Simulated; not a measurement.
# Straining TaN

These are results of an electronic-structure code, DFT PBEsol, scalar-relativistic, plane waves, PAW, not measurements. (420 eV cutoff, 12×12×12 k-mesh, Gaussian smearing of 0.10 eV, no spin polarisation)

The relaxed crystal:

```yaml
crystal:
  lattice:
    - [5.17892, 0.00000, 0.00000]
    - [-2.58946, 4.48508, 0.00000]
    - [0.00000, 0.00000, 2.89600]
  atoms:
    - { symbol: Ta, position: [0.33333, 0.66667, 0.50000] }
    - { symbol: Ta, position: [0.66667, 0.33333, 0.50000] }
    - { symbol: Ta, position: [0.00000, 0.00000, 0.00000] }
    - { symbol: N, position: [0.39337, 0.00000, 0.00000] }
    - { symbol: N, position: [0.60663, 0.60663, 0.00000] }
    - { symbol: N, position: [0.00000, 0.39337, 0.00000] }
```

Deformation: biaxial strain in the a-b plane, with the length and tilt of c and the atoms relaxed, all within the symmetry that the strain leaves. Energies are extrapolated to zero smearing.

Spin–orbit coupling is left out, which can shift energies with elements as heavy as these.

```csv
strain (%),ΔE (meV/atom),a (Å),b (Å),c (Å)
-3.0,45.4,5.024,5.024,2.945
-2.0,19.7,5.075,5.075,2.928
-1.0,4.8,5.127,5.127,2.912
+0.0,0.0,5.179,5.179,2.896
+1.0,4.7,5.231,5.231,2.882
+2.0,18.6,5.282,5.282,2.869
+3.0,41.3,5.334,5.334,2.857
```

(1) What stiffness (1/V) d²E/dε² at zero strain does a cubic fit over all points give?

(2) How does the free axis c answer a small strain?

## Answers

(1) A cubic fit gives (1/V) d²E/dε² = 1378 GPa at zero strain (twice the biaxial modulus).

(2) Between the innermost points its strain is -0.52 times the applied one.

Cost: 7 runs of about 19 core-minutes in all, on Arm Neoverse V2 (shared hosts).